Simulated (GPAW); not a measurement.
Crystal: Al2Pt.

```
Pt Al
1.0
     0.00000    2.95500    2.95500
     2.95500    0.00000    2.95500
     2.95500    2.95500    0.00000
Pt Al
1 2
Direct
  0.00000 0.00000 0.00000
  0.75000 0.75000 0.75000
  0.25000 0.25000 0.25000
```

```yaml
Program: GPAW 26.7.0
Task: relaxation of cell and atoms
Functional: PBEsol
Dispersion: D3(BJ)+ATM
Potentials_or_basis: PAW data sets generated in the run's folder for this functional
Cutoff: 600 eV
Basis: pw
k_mesh: 8 × 8 × 8
Occupations: fermi-dirac, width 0.05 eV
Spin: no spin polarisation
```

At the start: pressure -3.6 GPa; volume 17.20 Å³/atom.

Problem. Where does the relaxation end?

Solution. Over 3 steps the energy falls by 5.2 meV/atom and the volume is 16.75 Å³/atom (-2.7 %); space group Fm-3m (No. 225, to 0.05 Å).

The path:
```
step  energy change (eV)  largest force (eV/Å)  pressure (GPa)  volume (Å³)
   1              0.0000                0.0000           -3.62        51.61
   2             -0.0058                0.0000           -2.89        51.32
   3             -0.0155                0.0000            0.10        50.24
```

Final structure:
```
CELL_PARAMETERS angstrom
0.00000 2.92859 2.92859
2.92859 0.00000 2.92859
2.92859 2.92859 0.00000
ATOMIC_POSITIONS crystal
Pt 0.00000 0.00000 0.00000
Al 0.75000 0.75000 0.75000
Al 0.25000 0.25000 0.25000
```

Caveat: the real-space grid changes only in steps as the cell moves; pairwise dispersion overbinds metals, which lowers pressure and volume.

Run time: the GPAW run behind this (3 atoms in its input) took 58 s on one thread of Arm Neoverse V2. The host was shared, so the time is rough.
